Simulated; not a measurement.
Bi2O3:

```
Bi O
1.0
     3.85352    0.00000    0.00000
    -1.92676    3.33725    0.00000
     0.00000    0.00000    5.92726
Bi O
2 3
Cartesian
  0.0000 2.2248 1.4434
  1.9268 1.1124 4.4839
  0.0000 0.0000 0.0000
  0.0000 2.2248 3.7432
  1.9268 1.1124 2.1841
```

Measurements of this composition are mostly on another form, of space group No. 14.

Base run:

```yaml
Program: an electronic-structure code
Functional: PBE0
Potentials_or_basis: built-in PAW
Cutoff: "420 eV (not typed: the program's choice for these potentials)"
k_mesh: 6 × 6 × 4
Occupations: fermi-dirac, width 0.05 eV
Spin: no spin polarisation
```

Its results: band gap on the k mesh 2.64 eV, indirect (least direct gap 3.09 eV); pressure -0.9 GPa; largest force 0.215 eV/Å.

The run is repeated on the same cell with these changes: functional from PBE0 to HSE06. What comes out?

Band gap on the k mesh 1.98 eV, indirect (least direct gap 2.42 eV); pressure -0.9 GPa; largest force 0.211 eV/Å.

Caveats: spin-orbit coupling is left out, which as a rule narrows the gap of such compounds by several tenths of an eV; the PAW data sets come from PBE, with cores solved anew for the run's functional, which leaves a small shift of forces and pressure; the thresholds are loose for stress.

Wall time of the runs with 5 atoms in the input: PBE0 band structure, 97 s; HSE06 band structure, 1.9 min. They ran on one NVIDIA H100 GPU, with 2 threads of AMD EPYC 7R13 (Zen 3). This isn't a like-for-like benchmark. The hosts were shared with other jobs. The program was a development build.
